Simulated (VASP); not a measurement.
Cu3Pt under changes of volume

One of the cells (12.535 Å³/atom); the others are scaled copies at fixed shape and fractional positions:

```
Pt Cu
1.0
     3.68747    0.00000    0.00000
     0.00000    3.68747    0.00000
     0.00000    0.00000    3.68747
Pt Cu
1 3
Direct
  0.00000 0.00000 0.00000
  0.50000 0.50000 0.00000
  0.50000 0.00000 0.50000
  0.00000 0.50000 0.50000
```

- Program: VASP 6.6.1
- Functional: r2SCAN
- Potentials or basis: VASP PAW PBE potentials, release 64 (Pt, Cu)
- Cutoff: 520 eV
- k mesh: 6 × 6 × 6
- Occupations: fermi-dirac, width 0.05 eV
- Spin: no spin polarisation

```csv
volume (Å³/atom),energy over the lowest point (meV/atom),pressure (GPa)
12.034,?,?
12.284,3.18,4.0
12.535,0.00,0.0
12.786,2.73,-3.5
13.036,10.72,-6.7
```

Problem. What does the run at 12.034 Å³/atom give?

Solution. Energy over the lowest point 13.03 meV/atom; pressure 8.5 GPa.

Worked out: A Birch-Murnaghan fit of order 2 (a polynomial in V^(-2/3)) to the other rows has its minimum at 12.54 Å³/atom with B0 = V·E''(V) = 187 GPa. It gives 12.80 meV/atom at 12.034 Å³/atom, against the run's 13.03, and -dE/dV = 8.4 GPa, against 8.5.

Energies are extrapolated to zero smearing.

Caveats: the PAW data sets were made with another functional, which shifts forces and pressure a little.

Run times: 5 timed runs behind this (r2SCAN equation of state; inputs of 4 atoms) needed 54 to 66 s of wall time each (median 63 s), on 2 MPI ranks of Intel Xeon Platinum 8375C (Ice Lake). Launch command: `mpirun -np 2 vasp_std > vasp.out`. The hosts were shared with other jobs, which can slow a run.
